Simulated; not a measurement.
## A series in volume per atom on NbIr

All results are calculated. Periodic Kohn-Sham DFT of a crystal at fixed atoms; pressure and stress are positive in compression; the energy is the free energy less that of spherical unpolarised free atoms; site moments are those in the method's own spheres, positive along +z.

Cell of the first row (space group P4/mmm, No. 123):
```
cell vectors (Å)
   2.7899     0.0000     0.0000
   0.0000     2.7899     0.0000
   0.0000     0.0000     3.7841
atoms (fractions of the cell vectors)
Nb  0.50000  0.50000  0.50000
Ir  0.00000  0.00000  0.00000
```

Settings of every row: method frozen-core PAW; functional LDA; relativity scalar; k mesh 14x14x11; filling fermi-dirac; smearing width 0.08 eV; wave cutoff 420 eV; paw set soft_2.

Atom start moment: 0 on all atoms.

Limits: PAW files made with PBE; no spin-orbit coupling on heavy atoms.

| row | volume per atom (Å³) | pressure (GPa) |
| --- | --- | --- |
| 1 | 14.727 | 12.143 |
| 2 | 15.04 | 5.151 |
| 3 | 15.353 | ? |
| 4 | 15.51 | -3.986 |
| 5 | 15.667 | -6.709 |
| 6 | 15.823 | -9.283 |
| 7 | 15.98 | -11.717 |
| 8 | 16.293 | -16.194 |
| 9 | 16.607 | -20.191 |

Question: what pressure should row 3 give?

Worked fit of pressure. Take u = (V_r/V)^(2/3) − 1 with V_r = 15.745 Å³ an atom, which is twice the finite (Eulerian) strain; such expansions in the strain, on which the Birch-Murnaghan equation of state is built, carry the rest volume and the bulk modulus. The shown rows have u = 0.04557, 0.03101, 0.01008, 0.00332, -0.00329, -0.00983, -0.02255, -0.03491. Least squares give pressure = −8.0153 + 388.119 × u + 1153.52 × u² + 796 × u³ GPa; a parabola predicts inner rows, each left out in turn, worse (root mean square 0.013 against 0.0051 GPa). The rows lie off it by 0.001, -0.002, -0.001, 0.005, -0.003, 0.003, -0.004, 0.002 (root mean square 0.0029 GPa). The pressure vanishes at u = 0.0195, or V = 15.3 Å³ an atom, and there the bulk modulus at fixed shape and fractions is B = −V dP/dV = (2/3)(1 + u) dP/du = 295 GPa. Letting shape and atoms relax would as a rule lower it, by much in layered, chain or molecular crystals. The withheld row has u = 0.01695, so the fit gives −8.0153 + 388.119 × (0.01695) + 1153.52 × (0.01695)² + 796 × (0.01695)³ = -1.101 GPa.

The calculation gave -1.108 GPa. The fit lies 0.007 GPa (0.022 % of the column's range) above it; its largest miss of a shown row is 0.005 GPa.

Cost: 9 timed runs behind this (inputs of 2 atoms) needed 3.5 to 12 s of wall time each (median 4.2 s), on one thread of AMD EPYC 9R45 (Zen 5). Launch command: `dft run input.yaml --threads 1 --pin off --max-ram 3072MiB --backend cpu --events-out ev --progress --plain --runs-dir out`. The hosts were shared, so the times are rough. The program was a development build.
